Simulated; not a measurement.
**BiBr3: field gradients at two levels of theory**

Cell: a computed structure from the Materials Project (it need not be an observed phase), atoms as given.

Space group P2_1/c (No. 14); a = 7.2907, b = 10.2443, c = 8.2683 Å, β = 108.22°.

```
site  Wyckoff  site symmetry       x       y       z
  Bi       4e              1  0.9707  0.8159  0.8351
 Br5       4e              1  0.6835  0.7508  0.0389
 Br8       4e              1  0.2125  0.5920  0.1681
Br12       4e              1  0.7966  0.0593  0.8111
```

One atom of each set is listed.

First run. Method: Kohn–Sham DFT, PBE, plane waves and PAW, scalar-relativistic, 420 eV cutoff, Γ-centred 4×3×4 k-points, Fermi–Dirac smearing 0.02 eV.

| site | V_zz (10²¹ V/m²) | η |
| --- | --- | --- |
| Bi | 16.60 | 0.97 |
| Br5 | 29.3 | 0.82 |
| Br8 | 32.9 | 0.33 |
| Br12 | 29.8 | 0.40 |

Second run. The same atoms and settings, except that the functional is r2SCAN and the cutoff is 500 eV.

Task: Given the first result, estimate the second.

Result: 

```json
{"site": "Bi", "V_zz": "-17.70", "η": "0.97", "change of V_zz": "–"}
{"site": "Br5", "V_zz": "29.3", "η": "0.79", "change of V_zz": "+0.04"}
{"site": "Br8", "V_zz": "33.2", "η": "0.31", "change of V_zz": "+0.26"}
{"site": "Br12", "V_zz": "29.8", "η": "0.38", "change of V_zz": "+0.08"}
```

The largest change of V_zz along a kept axis is on Br8, from 32.9 to 33.2. The whole tensor moves most on Bi, by 1.83 along its most changed direction. In per cent, |V_zz| changes by 0 to +1 on Br (all sites that start above 0.5, bar those whose gradient vanishes or changes sign or whose main axis turns by over 40°). On Bi the largest principal value lies along another axis in the second run, so the two V_zz can't be compared directly.

Spin–orbit coupling is left out, which by the program's warning shifts gradients at and beside Bi by some per cent, and by up to a factor of two.
For the second run: The largest force is 0.3 eV/Å, so the atoms aren't at the calculated equilibrium and relaxing them would move these values.

Time and hardware: of two timed runs behind this (inputs of 16 atoms), the shorter took 94 s of wall time and the longer 3.4 min, on one thread of Arm Neoverse V1. Launch command: `dft run input.yaml --threads 1 --pin off --max-ram 2560MiB --backend cpu --events-out ev --progress --plain --runs-dir out`. The hosts were shared with other jobs. The program was a development build.
